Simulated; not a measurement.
The system is TiSe2.

```
Se Ti
1.0
     3.53600    0.00000    0.00000
    -1.76800    3.06227    0.00000
     0.00000    0.00000    6.00400
Se Ti
2 1
Direct
  0.66667 0.33333 0.74480
  0.33333 0.66667 0.25520
  0.00000 0.00000 0.00000
```

Base run:

* Program: an electronic-structure code
* Functional: RPBE
* Potentials or basis: built-in PAW
* Cutoff: 420 eV (not typed: the program's choice for these potentials)
* k mesh: 9 × 9 × 5
* Occupations: fermi-dirac, width 0.05 eV
* Spin: no spin polarisation

Its results: band gap on the k mesh none (metal or under the smearing width); pressure 3.9 GPa; largest force 0.150 eV/Å.

Task: After a change of settings the same cell gave: band gap on the k mesh none (metal or under the smearing width); pressure 5.9 GPa; largest force 0.177 eV/Å. Which change was it?
A. functional from RPBE to PBEsol
B. functional from RPBE to BLYP
C. functional from RPBE to revPBE
D. functional from RPBE to LDA

Result: B.

Caveats: this functional lacks dispersion, which binds the layers, so the pressure and a relaxed spacing across them are unreliable; the PAW data sets come from PBE, with cores solved anew for the run's functional, which leaves a small shift of forces and pressure.

Runs at the PBE level aren't shown here.

Run times: 6 timed runs behind this (inputs of 3 atoms) needed 9.9 s to 10 min of wall time each (median 20 s), on 2 threads of Intel Xeon at 2.5 GHz (Skylake/Cascade Lake). Of these: RPBE band structure, 9.9 s; revPBE band structure, 24 s. The times give a sense of scale, and aren't a controlled comparison. The hosts were shared with other jobs. The program was a development build.
